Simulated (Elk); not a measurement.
Runs of Elk 11.2.3 (patched build) on W. The structure is cubic, space group Im-3m (No. 229). The conventional cell has a = 3.165 Å, b = 3.165 Å, c = 3.165 Å, α = 90.00°, β = 90.00°, γ = 90.00°. W (site symmetry m-3m) is surrounded by 8 W at 2.74 Å. 

```csv
task,level,potentials or basis,spin,tasks,muffin-tin radii,gmaxvr,lmaxapw,nxlo,rgkmax,gap on the mesh (eV),V0 of scaled cells (Å³/atom),B0 (GPa)
single point,PBE,APW+lo with extra local orbitals,off,"[0, 33, 43, 53]",W 2.43 bohr,16,10,2,8,none,-,-
single point,PBE,APW+lo converged,off,"[0, 33, 43, 53]",W 2.43 bohr,20,10,2,10,none,-,-
equation of state,PBEsol,APW+lo converged,off,-,W 2.43 bohr,20,10,2,10,-,15.70,(b)
equation of state,LDA,APW+lo converged,off,-,W 2.43 bohr,20,10,2,10,-,15.40,326
single point,PBE,APW+lo,off,[0],W 2.43 bohr,14,9,-,8,none,-,-
equation of state,PBE,APW+lo converged,off,-,W 2.43 bohr,20,10,2,10,-,(a),299
single point,PBEsol,APW+lo converged,off,"[0, 33, 43, 53]",W 2.43 bohr,20,10,2,10,none,-,-
```

Alike in all rows: cell as given; k mesh 12 × 12 × 12; smearing fermi-dirac 0.05 eV.

**Question.** Estimate the missing entries.

**Answer.** (a) 16.15; (b) 315.

A k mesh can miss the band edges, and the runs leave out spin-orbit coupling on W.

A gap of «none» marks a metal or a gap under the smearing width.

Not every run made on this cell is shown here.

Wall times: PBE single point (4 runs), 5.1 to 98 s each on 4 threads; PBEsol single point, 34 s on 2 threads; PBEsol equation of state, 94 s on 4 threads; LDA equation of state, 3.6 min on 4 threads. They ran on various Arm Neoverse and Intel Xeon processors. Launch command of the longest: `OMP_NUM_THREADS=4 elk`. The times give a sense of scale, and aren't a controlled comparison. The hosts were shared with other jobs, which can slow a run.
